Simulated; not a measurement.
Ac:

```
CELL_PARAMETERS angstrom
0.00000 2.65550 2.65550
2.65550 0.00000 2.65550
2.65550 2.65550 0.00000
ATOMIC_POSITIONS crystal
Ac 0.00000 0.00000 0.00000
```

Base run:

* Program: an electronic-structure code
* Functional: PBE
* Potentials or basis: all-electron LAPW, scalar-relativistic
* Cutoff: 116 eV (chosen from the basis error)
* Basis error allowed: 0.001 eV/atom
* k mesh: 9 × 9 × 9
* Occupations: gaussian, width 0.05 eV
* Spin: no spin polarisation

Its results: band gap on the k mesh none (metal or under the smearing width); pressure 6.2 GPa.

Problem. The run is repeated on the same cell with these changes: functional from PBE to RPBE; occupations from gaussian, width 0.05 eV to gaussian, width 0.02 eV. What comes out?

Solution. Band gap on the k mesh none (metal or under the smearing width); pressure 7.4 GPa.

Caveats: spin-orbit coupling is left out, which moves the levels of the heavy elements.

Wall times: RPBE single point, 1.8 s; PBE single point, 2 s. They ran on 2 threads of Arm Neoverse V1. Each time covers all that its run computed. The hosts were shared, so the times are rough. The program was a development build.
